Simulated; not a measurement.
# Bands of Ag$_{3}$SI

```yaml
crystal:
  lattice:
    - [4.89000, 0.00000, 0.00000]
    - [0.00000, 4.89000, 0.00000]
    - [0.00000, 0.00000, 4.89000]
  atoms:
    - { symbol: Ag, position: [0.50000, 0.50000, 0.00000] }
    - { symbol: Ag, position: [0.00000, 0.50000, 0.50000] }
    - { symbol: Ag, position: [0.50000, 0.00000, 0.50000] }
    - { symbol: S, position: [0.50000, 0.50000, 0.50000] }
    - { symbol: I, position: [0.00000, 0.00000, 0.00000] }
```

Atoms are numbered in the order listed.

The cell is COD entry 1510010, as deposited and not checked against the literature; nothing was relaxed.

Spin–orbit coupling is left out, though it moves levels of the heavy atoms by tenths of an eV or more.

Computed with DFT, PBE, all-electron LAPW, scalar-relativistic.

Settings: a Γ-centred 5×5×5 k mesh, Fermi–Dirac smearing of 0.03 eV, basis error target 1 meV/atom, no spin polarisation.

Points in fractions of the reciprocal vectors of this cell: Γ (0, 0, 0), X (0, 0.5, 0), M (0.5, 0.5, 0), R (0.5, 0.5, 0.5). The path joins them by straight lines in the order Γ–X–M–Γ–R–X–R–M; legs that retrace an earlier one aren't tabulated. Energies are in eV from the top of the valence band.

**Question.** Is there a gap, and where are the band edges?

**Answer.** 0.77 eV, indirect from M (0.5, 0.5, 0) to Γ.

**Question.** List the levels between -8 and 6 eV at the symmetry points.

**Answer.** 
Γ: -4.28 (×3), -3.89 (×3), -3.78 (×2), -3.68 (×2), -3.28 (×3), -2.99, -2.90 (×3), -2.86, -1.69 (×3), 0.77, 2.05 (×2)
X: -6.09, -4.68 (×2), -4.53, -4.21, -4.06 (×2), -3.68, -3.45, -3.42, -3.38 (×2), -3.35, -3.10, -2.90, -2.27, -2.10 (×2), -1.72, -1.24 (×2), 2.63, 3.32, 4.39, 4.47, 5.51 (×2)
M: -6.41 (×2), -5.11, -4.12 (×2), -4.10, -3.68 (×2), -3.57 (×2), -3.34, -3.31, -3.28, -3.26, -3.13, -2.59 (×2), -1.45, -0.76, 0.00 (×2), 1.01, 1.99, 4.62 (×2)
R: -6.54 (×3), -3.64 (×6), -3.45, -3.14 (×2), -3.01 (×3), -2.92 (×3), -1.05 (×3), 4.98 (×3), 5.34 (×3)

Kohn–Sham gaps of semilocal functionals usually fall short of measured ones.

Run time: the run behind this (5 atoms in its input) took 26 s (wall time) on 2 threads (processor not recorded). The program was a development build.
